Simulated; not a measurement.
# MgTe: enthalpy against pressure

MgTe, P6_3mc, a = 4.609 Å, c = 7.498 Å. The program: PBE, PAW, 420 eV, Γ-centred 9×9×4 mesh on 4 atoms, Gaussian smearing 0.02 eV; no spin polarisation. Cell and atoms are relaxed at each pressure, and no other structure is tried, so the rows at high pressure may lie past a change of phase. y is the enthalpy over the state at zero pressure; there V0 = 34.491 Å³/atom. The pressures are the targets, met within 0.04 GPa.

```tsv
P (GPa)	y (eV/atom)
-2.0	-0.4447
0.0	0.0000
2.0	0.4189
5.0	?
10.0	1.9307
20.0	3.5953
40.0	6.2557
```

Fit y = c1 P + c2 P² + c3 P³ to the other rows, say what c1 and c2 mean, and predict the missing value.

Least squares on the rows shown. y = 0.21096 P − 0.0017782 P² + 1.0357×10⁻⁵ P³. Since dH/dP = V, c1 is V0: 0.21096 eV/GPa × 160.2 = 33.796 Å³ against 34.491; c2 = −V0/(2B0) gives B0 = 59 GPa, where a Birch–Murnaghan fit to the volumes of the same runs (not shown) gives 34 GPa: a cubic over this range folds the higher terms into c2. At P = 5.0 the fit asked for gives 1.0116 eV/atom. The run gave 1.0117 eV/atom, so the fit is 0.0001 eV/atom too low, within the rms miss on the fitted rows (0.0091 eV/atom).

Timing: 14 of the runs behind this (inputs of 4 atoms) needed 15 s to 2.1 min of wall time each (median 43 s), on one thread of Arm Neoverse V1. Of these: PBE cell relaxation, 67 s. The hosts were shared with other jobs. The program was a development build.
